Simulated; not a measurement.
CrPdO2: experiment and calculation

**Experimental background.**

From “Magnetic structure of the conductive triangular-lattice antiferromagnet PdCrO2”, 2014, arxiv:1403.2804, for a powder of CrPdO2 at 300 K: lattice constant a 2.9228 ± 0.0002 Å; lattice constant c 18.093 ± 0.001 Å.

The runs below are set against these values where they give the same quantity.

Method: DFT PBE, scalar-relativistic, plane waves, PAW.

Settings: cutoff 420 eV, Γ-centred mesh 18×18×18 on the computed 4-atom cell, Gaussian smearing of 0.10 eV; collinear spin from starting moments 2.56 0 0 0 μB.

Relaxed structure, symmetry kept:

```
CELL_PARAMETERS angstrom
1.48529 0.85753 6.03887
-1.48529 0.85753 6.03887
0.00000 -1.71507 6.03887
ATOMIC_POSITIONS crystal
Cr 0.50000 0.50000 0.50000
Pd 0.00000 0.00000 0.00000
O 0.88806 0.88806 0.88806
O 0.11194 0.11194 0.11194
```

| Quantity | Value |
| --- | --- |
| Space group | R-3m (No. 166) |
| Volume per atom | 77.9 bohr³ |
| Formation energy from the elements' standard states (uncorrected) | -1.350 eV/atom |
| Kohn–Sham band gap | none (metal) |
| Density of states at the Fermi level | 0.71 states/eV per cell |
| Löwdin character within 0.5 eV of the Fermi level | Cr 3d 43 %, Pd 4d 31 %, O 2p 18 %, unprojected 6 % |
| Bader charges (e) | Cr (1 in the cell) 1.76, Pd (1 in the cell) 0.41, O (2 in the cell) -1.09 |
| Total moment | 2.90 μB per cell |
| Site moments (μB; atoms counted from 1 over the whole cell) | Cr (atom 1) 2.33 |

The cell holds one magnetic atom, so it can only be ferromagnetic; an antiferromagnetic order may lie lower.

Only this magnetic start was tried.

Measured lattice constant a of CrPdO2: 2.9228 Å (300 K; powder; the paper above). This calculation gives 2.971 Å (+1.6 %). 2 values of this kind are on record (2.9228 to 2.923 Å); this one was drawn at random, those with a stated uncertainty first. 1 more, off the median of the measured values, is set aside. A measured lattice constant c of CrPdO2 is 18.093 Å (300 K; powder; the paper above); the calculated 18.117 Å misses it by +0.1 %. 3 values of this kind are on record (18.028 to 18.093 Å); this one was drawn at random among those near their median, those with a stated uncertainty first. The calculation is for 0 K without zero-point motion. The calculated magnetic order may not be the real one, and cell, gap and energy hang on it, so these differences aren't the functional's alone.

Cost: 1 run of about 6 core-minutes, on AMD EPYC 7R43 (Zen 3) (shared hosts).